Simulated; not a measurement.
# NbRu: single point with r2SCAN0

NbRu:

```
CELL_PARAMETERS angstrom
3.00000 0.00000 0.00000
0.00000 3.00000 0.00000
0.00000 0.00000 3.38000
ATOMIC_POSITIONS crystal
Ru 0.50000 0.50000 0.50000
Nb 0.00000 0.00000 0.00000
```

```yaml
Program: an electronic-structure code
Task: single point
Functional: r2SCAN0
Potentials_or_basis: built-in PAW
Cutoff: "500 eV (not typed: the program's choice for these potentials)"
k_mesh: 5 × 5 × 4
Occupations: fermi-dirac, width 0.05 eV
Spin: no spin polarisation
```

The pressure is 3.9 GPa. The band gap on the k mesh is none (metal or under the smearing width).

Stress tensor (GPa, compression positive):
```
1.50 0.00 0.00
0.00 1.50 0.00
0.00 0.00 8.56
```

Levels at points of the mesh, in eV from the Fermi level:
```csv
k point,band 12,band 13,band 14,band 15,band 16,band 17
"(0.00, 0.00, 0.00)",-3.63,-3.63,-2.54,0.77,2.76,4.88
"(0.00, 0.00, -0.50)",-3.79,-2.86,-2.86,-1.76,0.36,0.98
```

It took 16 s on 1 × NVIDIA H100 80GB HBM3 with 2 threads of AMD EPYC 7R13 Processor (Zen 3) (shared host), peak memory 1.9 GiB.

Caveat: the k mesh is coarse (spacing up to 0.46 Å⁻¹), so the values aren't converged, least of all with exact exchange; the PAW data sets come from PBE, with cores solved anew for the run's functional, which leaves a small shift of forces and pressure; the thresholds are loose for stress.
